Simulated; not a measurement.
## Bands of YbPb

```xyz
2
Lattice="3.5649 0.0000 0.0000 0.0000 3.5649 0.0000 0.0000 0.0000 4.5820" Properties=species:S:1:pos:R:3 pbc="T T T"
Yb    1.7824    1.7824    2.2910
Pb    0.0000    0.0000    0.0000
```

Atoms are numbered in the order listed.

Structure from Materials Project entry mp-2673 (possibly hypothetical), not relaxed further.

Semilocal functionals without a Hubbard term describe localised f shells poorly; where the shell is localised, the real material differs.

No spin–orbit coupling, which matters for the heavy atoms here.

All numbers below come from DFT, LDA, all-electron LAPW, scalar-relativistic.

Sampling and basis: a Γ-centred 12×12×9 k mesh, Fermi–Dirac smearing of 0.03 eV, basis error target 0.5 meV/atom, no spin polarisation.

Points in fractions of the reciprocal vectors of this cell: Γ (0, 0, 0), X (0, 0.5, 0), M (0.5, 0.5, 0), Z (0, 0, 0.5), R (0, 0.5, 0.5), A (0.5, 0.5, 0.5). The path joins them by straight lines in the order Γ–X–M–Γ–Z–R–A–Z–X; legs that retrace an earlier one aren't tabulated. Energies are in eV from the Fermi level.

(1) List the levels at Z between -5 and 4.5 eV.

(2) List the levels at Γ between -5 and 4.5 eV.

(3) List the levels at M between -5 and 4.5 eV.

(4) What is the band gap?

Answers

(1) -4.86, -0.44, -0.39 (×3), -0.37, -0.33 (×2), 0.93, 1.89 (×2), 3.06.

(2) -0.85, -0.65, -0.43, -0.41 (×2), -0.37 (×3), 0.00, 0.84, 3.36 (×2), 3.51.

(3) -1.86 (×2), -0.54, -0.41 (×2), -0.33, -0.31, -0.26 (×2), 0.67, 2.03, 2.17 (×2), 2.62.

(4) none: bands cross the Fermi level, a metal.

Time and hardware: the run behind this (2 atoms in its input) needed 2.1 min of wall time on one thread (processor not recorded). The program was a development build.
